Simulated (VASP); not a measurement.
Crystal: Si.

```xyz
1
Lattice="2.6205 0.0000 0.0000 -1.3103 2.2695 0.0000 0.0000 0.0000 2.4664" Properties=species:S:1:pos:R:3 pbc="T T T"
Si    0.0000    0.0000    0.0000
```

This isn't the form of Si at room conditions, which is diamond.

```yaml
Program: VASP 6.6.1
Task: relaxation of cell and atoms
Functional: RPBE
Dispersion: D4
Potentials_or_basis: VASP PAW PBE potentials, release 64 (Si)
Cutoff: 600 eV
k_mesh: 12 × 12 × 11
Occupations: fermi-dirac, width 0.05 eV
Spin: no spin polarisation
```

At the start: pressure -5.2 GPa; volume 14.67 Å³/atom.

Task: Where does the relaxation end?

Result: Over 7 steps the energy falls by 12.5 meV/atom and the volume is 14.02 Å³/atom (-4.4 %); space group P6/mmm (No. 191, to 0.05 Å).

Step by step:
```
step  energy change (eV)  largest force (eV/Å)  pressure (GPa)  volume (Å³)
   1              0.0000                0.0000           -5.19        14.67
   2             -0.0086                0.0000            3.46        13.68
   3             -0.0125                0.0000            0.10        14.02
   4             -0.0125                0.0000           -0.01        14.03
   5             -0.0125                0.0000           -0.16        14.04
   6             -0.0125                0.0000           -0.10        14.04
   7             -0.0125                0.0000            0.04        14.02
```

Final structure:
```
Si
1.0
     2.57053    0.00000    0.00000
    -1.28527    2.22615    0.00000
     0.00000    0.00000    2.45066
Si
1
Direct
  0.00000 0.00000 0.00000
```

Caveat: the PAW data sets were made with another functional, which shifts forces and pressure a little; pairwise dispersion overbinds metals, which lowers pressure and volume.

The RPBE+D4 cell relaxation behind this needed 28 s of wall time on one MPI rank of Intel Xeon Platinum 8259CL (Skylake/Cascade Lake). Launch command: `mpirun -np 1 vasp_std > vasp.out`. The host was shared, so the time is rough.
